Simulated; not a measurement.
SiO2 (P3_121), generalised stacking fault

Computed with DFT r2SCAN, scalar-relativistic, plane waves, PAW. Cutoff 500 eV, Γ-centred 5×5×2 k-points, Gaussian smearing of 0.05 eV. No spin polarisation. Energies are free energies at this smearing, counted from the undisturbed cell; pressure is positive in compression.

Zero of the scan (relaxed at this level):

```
Si O
1.0
     0.00000    4.92180    0.00000
    -4.26245    2.46090    0.00000
    -0.00001    0.00000   10.83368
Si O
6 12
Cartesian
  -2.2629 1.3070 8.1256
  -2.2629 1.3070 2.7088
  0.0000 2.3094 9.9312
  0.0000 2.3094 4.5144
  -1.9995 3.7679 0.9032
  -1.9995 3.7679 6.3200
  -0.6156 3.2439 0.2636
  -0.6156 3.2439 5.6804
  -3.1167 3.8337 10.5709
  -3.1167 3.8337 5.1540
  -1.1457 1.3728 9.2916
  -1.1457 1.3728 3.8748
  -2.5009 2.7676 7.4861
  -2.5009 2.7676 2.0692
  -3.6469 5.7048 8.7652
  -3.6469 5.7048 3.3484
  -1.7615 5.2285 1.5427
  -1.7615 5.2285 6.9596
```

The cut lies on the cell's a–b face, a (0 0 1) plane (indices in the standard cell, whose axes needn't be the Cartesian ones shown) of area 20.98 Å², between layers 0.53 Å apart. Vector c is tilted by f times 1·a + 1·b (length 8.525 Å) with the atoms' Cartesian places fixed: one unrelaxed fault a cell.

```csv
f,γ (mJ/m²),"shear traction, the slope of γ along the slip (GPa)",gap on the mesh (eV)
0.0000,0,0.0,6.61
0.0833,3162,60.8,3.95
0.1667,6972,38.1,0.02
0.2500,?,?,0.00
0.3333,?,8.9,0.00
0.5000,8716,12.6,0.00
0.8333,15520,13.4,2.05
```

Where the gap reads zero the k-mesh, chosen for the insulator, is on the coarse side.

Q: Give the withheld values.

A: γ (mJ/m²) at f = 0.2500: 7996; shear traction, the slope of γ along the slip (GPa) at f = 0.2500: 6.2; γ (mJ/m²) at f = 0.3333: 8702.

Cost: 7 of the runs behind this (r2SCAN single point; inputs of 18 atoms) took 45 s to 1.9 min of wall time each (median 86 s), on 2 threads of Arm Neoverse N1. Launch command: `dft run input.yaml --threads 2 --pin off --max-ram 5120MiB --backend cpu --events-out ev --progress --plain --runs-dir out`. The hosts were shared, and the program was a development build.
